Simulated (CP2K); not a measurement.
# Sn2Pt under changes of volume

One of the cells (22.102 Å³/atom); the others are scaled copies at fixed shape and fractional positions:

```
Pt Sn
1.0
     4.54316    0.00000    0.00000
     2.27158    3.93449    0.00000
     2.27158    1.31150    3.70948
Pt Sn
1 2
Direct
  0.00000 0.00000 0.00000
  0.75000 0.75000 0.75000
  0.25000 0.25000 0.25000
```

```yaml
Program: CP2K 2026.2
Functional: LDA
Potentials_or_basis: GTH_POTENTIALS Pt GTH-PADE-q18, Sn GTH-PADE-q4; TZVP-MOLOPT-PBE-GTH basis
Density_cutoff: 6123 eV
k_mesh: 7 × 7 × 7
Occupations: fermi-dirac, width 0.05 eV
Spin: no spin polarisation
```

```tsv
volume (Å³/atom)	energy over the lowest point (meV/atom)	pressure (GPa)
20.776	1.75	2.0
21.218	0.00	-0.8
21.660	5.73	-3.4
22.102	18.16	-5.7
22.544	?	?
22.986	60.42	-9.5
23.428	89.02	-11.1
```

Question: What does the run at 22.544 Å³/atom give?

Answer: Energy over the lowest point 36.59 meV/atom; pressure -7.7 GPa.

Worked out: A Birch-Murnaghan fit of order 3 (a polynomial in V^(-2/3)) to the other rows has its minimum at 21.09 Å³/atom with B0 = V·E''(V) = 134 GPa and B' = 4.3. It gives 36.61 meV/atom at 22.544 Å³/atom, against the run's 36.59, and -dE/dV = -7.7 GPa, against -7.7.

Energies are extrapolated to zero smearing.

Caveats: the basis of atomic orbitals isn't converged, which shifts pressures, moduli and gaps.

Run times: 7 timed runs behind this (LDA single point; inputs of 3 atoms) needed 39 to 46 s of wall time each (median 42 s), on one thread of Arm Neoverse V1. Launch command: `OMP_NUM_THREADS=1 cp2k.psmp -i sn2pt_eos.inp -o sn2pt_eos.out`. The hosts were shared with other jobs, which can slow a run.
